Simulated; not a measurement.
# CoO: the effect of functional

The system is CoO.

```
Co O
1.0
    -1.47722    1.47722    2.06423
     1.47722   -1.47722    2.06423
     1.47722    1.47722   -2.06423
Co O
1 1
Direct
  0.00000 0.00000 0.00000
  0.50000 0.50000 0.00000
```

The cell isn't the ideal one: volume scaled by 0.94.

Alike in all runs:

| Item | Value |
| --- | --- |
| Program | unnamed code |
| Task | single point |
| Potentials or basis | all-electron LAPW, scalar-relativistic |
| Basis error allowed | 0.001 eV/atom |
| k mesh | 12 × 12 × 12 |
| Occupations | fermi-dirac, width 0.05 eV |
| Spin | collinear spin, ferromagnetic start |
| Starting moments | [2.0, 0.0] μB |

One run gave: gap on the mesh none; pressure -10.6 GPa; moment 2.51 μB. Which functional did it use?
A. LDA
B. r2SCAN
C. PBEsol

A.

```csv
functional,cutoff,gap on the mesh (eV),pressure (GPa),moment (μB)
LDA,385 eV (chosen from the basis error),none,-10.6,2.51
PBEsol,385 eV (chosen from the basis error),none,0.8,2.73
r2SCAN,386 eV (chosen from the basis error),0.08,14.3,3.00
```

Caveats: a cell with one magnetic atom can't hold antiferromagnetic order, which such compounds often take; semilocal functionals often make such compounds metallic where correlation or magnetic order opens a gap, which also shifts bond lengths (some runs).

A k mesh can miss the band edges.

A gap of «none» marks a metal or a gap under the smearing width.

Wall-clock times with 2 atoms in the input: LDA single point, 29 s on 2 threads of Arm Neoverse V2; PBEsol single point, 36 s on 2 threads of Arm Neoverse V1; r2SCAN single point, 12 min on 2 threads of Arm Neoverse V2. Launch command: `dft run input.yaml --threads 2 --pin off --max-ram 6144MiB --backend cpu --events-out ev --progress --plain --runs-dir out`. This isn't a like-for-like benchmark. The hosts were shared, and the program was a development build.
